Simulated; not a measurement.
Crystal: HfCo.

```
Hf Co
1.0
     3.16400    0.00000    0.00000
     0.00000    3.16400    0.00000
     0.00000    0.00000    3.16400
Hf Co
1 1
Direct
  0.50000 0.50000 0.50000
  0.00000 0.00000 0.00000
```

Alike in all runs: program unnamed; functional PBE; potentials or basis built-in PAW; cutoff 420 eV (not typed: the program's choice for these potentials); k mesh 8 × 8 × 8; occupations fermi-dirac, width 0.05 eV.

The same cell was started in several ways:

```csv
start,free energy over the lowest (meV/atom),net moment (μB),site or absolute moments (μB),gap
"collinear spin, random start of up to 0.71 μB",0.0,0.93,Hf -0.06; Co +1.08,none (metal or under the smearing width)
no spin polarisation,20.5,-,-,none (metal or under the smearing width)
"collinear spin, ferromagnetic start of up to 2 μB",0.0,0.93,Hf -0.06; Co +1.08,none (metal or under the smearing width)
```

Allowing spin polarisation gains 20 meV/atom. A still lower state may exist.

Timing: 3 timed runs behind this (PBE single point; inputs of 2 atoms) needed 0.46 to 1.4 s of wall time each, on 2 threads of AMD EPYC 9R45 (Zen 5). The hosts were shared with other jobs. The program was a development build.
